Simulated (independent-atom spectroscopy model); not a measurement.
Data sheet for LaSi₂Cu₂ from an independent-atom model

Density 6.302 g/cm³ (from a DFT-relaxed cell); formula mass 322 g/mol; mass fractions La 43.1 %, Si 17.4 %, Cu 39.4 %.

**Electron mean free paths.** Computed with TPP-2M (inelastic) and free-atom Dirac partial waves (elastic, transport); the effective attenuation length for overlayers is L = λ(1 − 0.738 ω) with albedo ω = λ/(λ + λ_tr). The TPP-2M gap parameter is set to 0, which shortens the paths if the solid is an insulator. Both formulas are extrapolated above 2 keV.

TPP-2M valence count per formula unit: 39; free-electron plasmon energy 25.2 eV.

```tsv
energy (eV)	inelastic λ (nm)	elastic (nm)	transport (nm)	albedo	attenuation length (nm)
135	0.529	0.320	0.970	0.353	0.391
200	0.628	0.381	1.14	0.355	0.464
300	0.788	0.462	1.52	0.341	0.589
728	1.43	0.738	3.71	0.278	1.14
1000	1.81	0.883	5.43	0.250	1.47
1400	2.34	1.07	8.37	0.218	1.96
2000	3.09	1.33	13.5	0.186	2.67
8000	9.64	3.32	105	0.084	9.05
```

**X-ray fluorescence.** Simulated primary fluorescence of a thick homogeneous sample (Sherman equation, xraylib cascade cross sections); no secondary enhancement or detector response. Only a fixed set of main lines is modelled (Kα, Kβ; from Sc Lℓ, Lη, Lα, Lβ1-4,6,15, Lγ1-3; from Gd Mα and Mβ, which are rough), and Siegbahn partners within 80 eV are merged at their weighted mean. Lines under 1 keV or 0.3 % are left out.

Conditions: 59.54 keV photons, incidence 45°, take-off 45° from the surface.

```
energy (keV)  assignment  relative intensity  depth (μm)
       4.649    La Lα1,2                0.49         4.0
       5.042      La Lβ1                0.32         4.9
       8.041    Cu Kα1,2                0.80         6.0
      33.034      La Kα2                53.3          97
      33.442      La Kα1               100.0          98
      37.720      La Kβ3                12.1         120
      37.801      La Kβ1                23.5         120
      38.728      La Kβ2                 8.0         120
```

The depth is the 1/e sampling depth of each line in this geometry.

**Photon attenuation.** Calculated by the mixture rule from the Elam, Ravel and Sieber tables (narrow beam).

```tsv
hν (keV)	μ/ρ (cm²/g)	half-value layer (mm)	photo (%)	coherent (%)	incoherent (%)
4.16	371.0	0.00296	98.9	1.1	0.0
5	228.8	0.00481	98.4	1.6	0.0
30	9.094	0.121	93.2	5.6	1.3
40	13.16	0.0836	96.6	2.5	0.9
79.7	2.162	0.509	89.4	4.9	5.7
100	1.211	0.908	84.1	5.9	10.0
200	0.2665	4.13	53.0	7.6	39.4
300	0.1476	7.45	30.8	6.4	62.8
356	0.1226	8.97	23.3	5.5	71.1
661.7	0.07617	14.4	7.9	2.7	89.4
```

**Photoelectron survey.** Peak areas are calculated for a homogeneous solid (computed cross sections, dipole angular factors, TPP-2M paths, tabulated binding energies of the elements, no chemical shifts). The TPP-2M gap parameter is set to 0, which shortens the paths if the solid is an insulator. At this photon energy non-dipole terms are ignored and TPP-2M is extrapolated. Listed are full shells bound by more than 14 eV, with kinetic energy above 150 eV and area above 1 % of the strongest (a doublet is listed only if both partners pass the cuts on binding and kinetic energy, and then whole if its stronger partner passes 1 %); Auger lines and the 2s levels of N, O and F are left out, and shallow levels are bands in real solids.

Conditions: photon energy 2984.3 eV, 45° between source and analyser.

```
binding energy (eV)  assignment  relative intensity
               16.8    La 5p3/2                 3.1
               19.3    La 5p1/2                 1.7
               34.3       La 5s                 1.7
               75.1    Cu 3p3/2                14.9
               77.3    Cu 3p1/2                 7.9
               99.2    Si 2p3/2                 3.2
               99.8    Si 2p1/2                 1.6
              102.5    La 4d5/2                17.0
              105.3    La 4d3/2                11.9
              122.5       Cu 3s                12.2
              149.7       Si 2s                 9.1
              196.0    La 4p3/2                19.4
              205.8    La 4p1/2                10.3
              274.7       La 4s                 8.5
              836.0    La 3d5/2                83.0
              853.0    La 3d3/2                58.1
              932.7    Cu 2p3/2               100.0
              952.3    Cu 2p1/2                52.5
             1096.7       Cu 2s                58.0
             1128.0    La 3p3/2                67.5
             1209.0    La 3p1/2                33.8
             1362.0       La 3s                22.3
             1839.0       Si 1s                77.9
```
